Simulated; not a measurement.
## TlF: Electric field gradients

The cell is an entry of the Crystallography Open Database (COD).

```
CELL_PARAMETERS angstrom
3.78283 0.00000 0.00000
0.00000 3.78283 0.00000
0.00000 0.00000 6.12312
ATOMIC_POSITIONS crystal
Tl 0.50000 0.00000 0.25390
Tl 0.00000 0.50000 0.74610
F 0.50000 0.00000 0.85740
F 0.00000 0.50000 0.14260
```

Atom numbers follow the list; atoms alike are taken as one site, whose name carries the number of the first.

Level of theory: DFT, PBE, plane waves and PAW, scalar-relativistic, 420 eV cutoff, Γ-centred 9×9×6 k-points, Fermi–Dirac smearing 0.01 eV.

Conventions: |V_zz| ≥ |V_yy| ≥ |V_xx|, η = (V_xx − V_yy)/V_zz, C_Q = eQV_zz/h.

```
site  atoms (order as listed)          first shell  V_xx, V_yy, V_zz (10²¹ V/m²)     η  C_Q (MHz)
  Tl                     1, 2   5 F at 2.43–2.76 Å            7.44, 7.44, -14.87  0.00          –
   F                     3, 4  5 Tl at 2.43–2.76 Å            -0.47, -0.47, 0.95  0.00          –
```

An axis of threefold or higher order runs through Tl and F, so V_zz lies along it and η is zero.

Tl, F have no stable isotope with a ground-state quadrupole moment in the table, so no C_Q is given.

The values hang on the deposited positions: relaxing the atoms moves V_zz on Tl from -14.87 to -10.96, on F from 0.95 to 0.64. Spin–orbit coupling is left out, which by the program's warning shifts gradients at and beside heavy atoms such as Tl by some per cent, and by up to a factor of two.

Hardware: 1 thread of Arm Neoverse V2 (aarch64; 8 cores open to the job, memory cap 3.0 GiB, no GPU), a shared host with a load of 0.5 a core. Wall time 9.5 s, CPU time 9.5 s, peak memory 0.44 GiB.
